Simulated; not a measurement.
**TaSe2 under changes of volume**

One of the cells (23.449 Å³/atom); the others are scaled copies at fixed shape and fractional positions:

```
CELL_PARAMETERS angstrom
1.73590 1.00222 6.73927
-1.73590 1.00222 6.73927
0.00000 -2.00445 6.73927
ATOMIC_POSITIONS crystal
Ta 0.99994 0.99994 0.99994
Se 0.58417 0.58417 0.58417
Se 0.74889 0.74889 0.74889
```

Measurements of this composition are mostly on another form, of space group No. 194.

* Program: an electronic-structure code
* Functional: PBE
* Potentials or basis: built-in PAW
* Cutoff: 420 eV (not typed: the program's choice for these potentials)
* k mesh: 9 × 9 × 9
* Occupations: fermi-dirac, width 0.05 eV
* Spin: no spin polarisation

| volume (Å³/atom) | energy over the lowest point (meV/atom) | pressure (GPa) | largest force (eV/Å) |
| --- | --- | --- | --- |
| 22.043 | 37.41 | 8.2 | 1.077 |
| 22.512 | 17.61 | 5.4 | 0.736 |
| 22.981 | 5.40 | 3.0 | 0.420 |
| 23.449 | 0.00 | 0.8 | 0.127 |
| 23.918 | 0.74 | -1.2 | 0.155 |
| 24.387 | ? | ? | ? |
| 24.856 | 18.26 | -4.6 | 0.641 |

Problem. What does the run at 24.387 Å³/atom give?

Solution. Energy over the lowest point 7.01 meV/atom; pressure -3.0 GPa; largest force 0.407 eV/Å.

Worked out: A Birch-Murnaghan fit of order 3 (a polynomial in V^(-2/3)) to the other rows has its minimum at 23.62 Å³/atom with B0 = V·E''(V) = 102 GPa and B' = 4.3 at fixed shape and positions, which overstates the stiffness. It gives 7.01 meV/atom at 24.387 Å³/atom, against the run's 7.01, and -dE/dV = -3.0 GPa, against -3.0.

Energies are extrapolated to zero smearing.

Caveats: forces of over 1 eV/Å show positions far from the minimum, so gaps and moduli don't describe the material at rest (some runs).

Run times: 7 timed runs behind this (PBE single point; inputs of 3 atoms) needed 6.4 to 12 s of wall time each (median 7.3 s), on 2 threads of Arm Neoverse V1. Launch command: `dft run input.yaml --threads 2 --pin off --max-ram 5120MiB --backend cpu --events-out ev --progress --plain --runs-dir out`. The hosts were shared, and the program was a development build.
